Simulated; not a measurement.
Calculated gradients around a point defect for BBr3 with oxygen replacing Br

Defect: oxygen replacing Br, cell charge -1, 32 atoms; a supercell of BBr3 (space group P6_3/m) built from an entry of the Crystallography Open Database (COD), with the ions relaxed around the defect (PBE).

Space group Cm (No. 8); a = 12.8608, b = 13.6932, c = 12.8608 Å, β = 120.00°.

| site | Wyckoff | site symmetry | x | y | z |
| --- | --- | --- | --- | --- | --- |
| B1 | 2a | m | 0.0818 | 0.5000 | 0.8580 |
| B2 | 2a | m | 0.0416 | 0.0000 | 0.8279 |
| B3 | 2a | m | 0.0327 | 0.0000 | 0.3188 |
| B4 | 2a | m | 0.5360 | 0.0000 | 0.3363 |
| B5 | 4b | 1 | 0.2057 | 0.2522 | 0.1630 |
| B7 | 4b | 1 | 0.7099 | 0.2495 | 0.6680 |
| O | 2a | m | 0.1877 | 0.5000 | 0.8774 |
| Br10 | 2a | m | 0.1963 | 0.0000 | 0.8421 |
| Br11 | 2a | m | 0.6897 | 0.5000 | 0.3381 |
| Br12 | 2a | m | 0.1882 | 0.5000 | 0.3446 |
| Br13 | 4b | 1 | 0.3490 | 0.2529 | 0.3164 |
| Br15 | 4b | 1 | 0.8539 | 0.2528 | 0.8186 |
| Br17 | 2a | m | 0.0338 | 0.5000 | 0.9868 |
| Br18 | 2a | m | 0.0249 | 0.0000 | 0.9666 |
| Br19 | 2a | m | 0.0183 | 0.0000 | 0.4598 |
| Br20 | 2a | m | 0.5265 | 0.0000 | 0.4792 |
| Br21 | 4b | 1 | 0.0538 | 0.2484 | 0.1548 |
| Br23 | 4b | 1 | 0.5585 | 0.2455 | 0.6604 |
| Br25 | 2a | m | 0.9288 | 0.5000 | 0.6942 |
| Br26 | 2a | m | 0.4006 | 0.5000 | 0.6732 |
| Br27 | 2a | m | 0.3940 | 0.5000 | 0.1634 |
| Br28 | 2a | m | 0.3930 | 0.0000 | 0.1832 |
| Br29 | 4b | 1 | 0.2155 | 0.2546 | 0.0208 |
| Br31 | 4b | 1 | 0.2168 | 0.7497 | 0.5231 |

One atom of each set is listed; the run and its k-mesh use a cell of 32 atoms with edges of 13.07, 13.07, 9.39 Å.

Computed with an electronic-structure code: DFT, PBE, plane waves and PAW, scalar-relativistic, 420 eV cutoff, Γ-centred 3×3×3 k-points, Fermi–Dirac smearing 0.01 eV, cell charge -1.

V_zz is the principal component of the electric field gradient with the largest magnitude, η = (V_xx − V_yy)/V_zz and C_Q = eQV_zz/h.

Moments used: Q(17O) = -25.58 mb; Q(11B) = 40.59 mb; Q(79Br) = 308.7 mb.

The last gradient column comes from a run on the pure host: its own cell of 8 atoms at the same lattice, PBE, 6×6×5 k-points, ions relaxed with PBE. Small differences can come from the two k-meshes.

Problem. List the sites by distance from the defect with their parameters.

Solution. The run is not spin-polarised.

| site | atoms alike | distance (Å) | to the next image (Å) | V_zz (10²¹ V/m²) | η | C_Q (MHz) | V_zz (η) in the pure host |
| --- | --- | --- | --- | --- | --- | --- | --- |
| O | 1 | 0.00 | 9.39 | 6.05 | 0.83 | -3.74 | Br 46.6 (0.51) |
| B1 | 1 | 1.26 | 8.60 | -2.13 | 0.41 | -2.09 | 2.11 (0.00) |
| Br17 | 1 | 2.95 | 7.90 | 40.4 | 0.23 | 301 | 46.6 (0.51) |
| Br25 | 1 | 2.96 | 8.33 | 40.8 | 0.22 | 305 | 46.6 (0.51) |
| Br27 | 1 | 3.29 | 9.41 | 46.9 | 0.56 | 350 | 46.6 (0.51) |
| Br29 | 2 | 3.76 | 7.01 | 47.0 | 0.50 | 351 | 46.6 (0.51) |
| Br18 | 1 | 3.89 | 7.41 | 47.2 | 0.58 | 352 | 46.6 (0.51) |
| Br23 | 2 | 4.15 | 7.48 | 46.7 | 0.49 | 349 | 46.6 (0.51) |
| Br15 | 2 | 4.33 | 5.22 | 47.1 | 0.50 | 351 | 46.6 (0.51) |
| B7 | 2 | 4.45 | 6.34 | 2.06 | 0.06 | 2.03 | 2.11 (0.00) |
| Br20 | 1 | 4.46 | 8.96 | 46.7 | 0.54 | 348 | 46.6 (0.51) |
| Br26 | 1 | 4.65 | 7.60 | 46.7 | 0.53 | 349 | 46.6 (0.51) |
| B4 | 1 | 6.22 | 7.08 | 2.13 | 0.07 | 2.09 | 2.11 (0.00) |
| Br28 | 1 | 6.69 | 7.68 | 47.0 | 0.55 | 351 | 46.6 (0.51) |

The nearest sites are listed, then the nearest (where missing) and the farthest of each element: 14 of 24 sites, with |V_zz| up to 47.2 on the others.

Against the pure host, among the host's own atoms, the gradient tensor moves most on Br17 at 2.95 Å, by 17.23 along its most changed direction (V_zz from 46.6 to 40.4); on Br28, the farthest listed (6.69 Å), it moves by 1.22. On B1 the largest value lies along another axis than in the host, so the two V_zz can't be compared directly.

The impurity has 1 B at 1.26 Å. It stands 0.5 Å off the host's site.

The defect repeats with the cell of 32 atoms, so it feels its images, and small values of η can come from their arrangement. The relaxation keeps the site symmetry m of the start, so the impurity can move only within its mirror plane; a start off the site could end lower. A uniform background compensates the cell's charge.

Cost: of two timed runs behind this (inputs of 8 to 32 atoms), the shorter took 24 s of wall time and the longer 30 min, on one thread of Arm Neoverse V2 or Intel Xeon at 2.5 GHz (Skylake/Cascade Lake). Launch command: `dft run input.yaml --threads 1 --pin off --max-ram 3072MiB --backend cpu --events-out ev --progress --plain --runs-dir out`. The machines were shared, so the times are rough. The program was a development build.
